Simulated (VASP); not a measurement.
A run of VASP 6.6.1 is set up as follows.

INCAR

```
SYSTEM = NbRu3
PREC = Accurate
ENCUT = 900
EDIFF = 1E-8
ISMEAR = 1
SIGMA = 0.1
LREAL = .False.
LASPH = .True.
NELM = 100
ALGO = Normal
ISIF = 2
LWAVE = .False.
LCHARG = .False.
METAGGA = R2SCAN
LMIXTAU = .True.
ADDGRID = .False.
```

File KPOINTS:

```
Automatic mesh
0
Gamma
  15 15 15
  0 0 0
```

POSCAR

```
NbRu3
1.0
    3.8851109900      0.0000000000      0.0000000000
    0.0000000000      3.8851109900      0.0000000000
    0.0000000000      0.0000000000      3.8851109900
Ru Nb
3 1
Direct
    0.5000000000      0.0000000000      0.5000000000
    0.5000000000      0.5000000000      0.0000000000
    0.0000000000      0.5000000000      0.5000000000
    0.0000000000      0.0000000000      0.0000000000
```

Potentials or basis: VASP PAW PBE potentials, release 64 (Ru_pv, Nb_sv).

The run is started by

```sh
$ cat potpaw_PBE.64/Ru_pv/POTCAR potpaw_PBE.64/Nb_sv/POTCAR > POTCAR
$ mpirun -np 1 vasp_std > vasp.out
```

**Question.** Predict the pressure.

**Answer.** -2.1 GPa.

**Question.** Predict the band gap on the k mesh.

**Answer.** None (metal or under the smearing width).

Caveat: the PAW data sets were made with another functional, which shifts forces and pressure a little.

Timing: the r2SCAN single point behind this (4 atoms in its input) needed 32 min (wall time) on one MPI rank of Intel Xeon Platinum 8259CL (Skylake/Cascade Lake). The host was shared with other jobs.
